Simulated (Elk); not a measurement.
# Pd in Elk: convergence with nxlo

Crystal: Pd.

```
Pd
1.0
     0.00000    1.94650    1.94650
     1.94650    0.00000    1.94650
     1.94650    1.94650    0.00000
Pd
1
Direct
  0.00000 0.00000 0.00000
```

- Program: Elk 11.2.3 (patched build)
- Task: convergence study
- Functional: PBE
- Potentials or basis: APW+lo
- rgkmax: 8
- k mesh: 12 × 12 × 12
- Occupations: fermi-dirac, width 0.05 eV
- Spin: no spin polarisation

These are the settings of the first run; the series varies nxlo, with any setting tied to it.

Hardware: 4 threads of Intel(R) Xeon(R) Platinum 8488C (Sapphire Rapids), with other jobs on the host.

The values tried are 0, 1, 2, 3, loosest first. From which on does the energy stay within 1 meV/atom of the tightest run that finished?

From 2 on.

```
nxlo  energy less the tightest run, at zero smearing (meV/atom)  SCF cycles  CPU time (s)  peak memory (GiB)
   0                                                      10.38          17            12               0.07
   1                                                       2.53          17            12               0.07
   2                                                       0.54          17            12               0.08
   3                                                       0.00          17            13               0.07
```

The tightest run that finished is the yardstick and may itself not be fully converged.
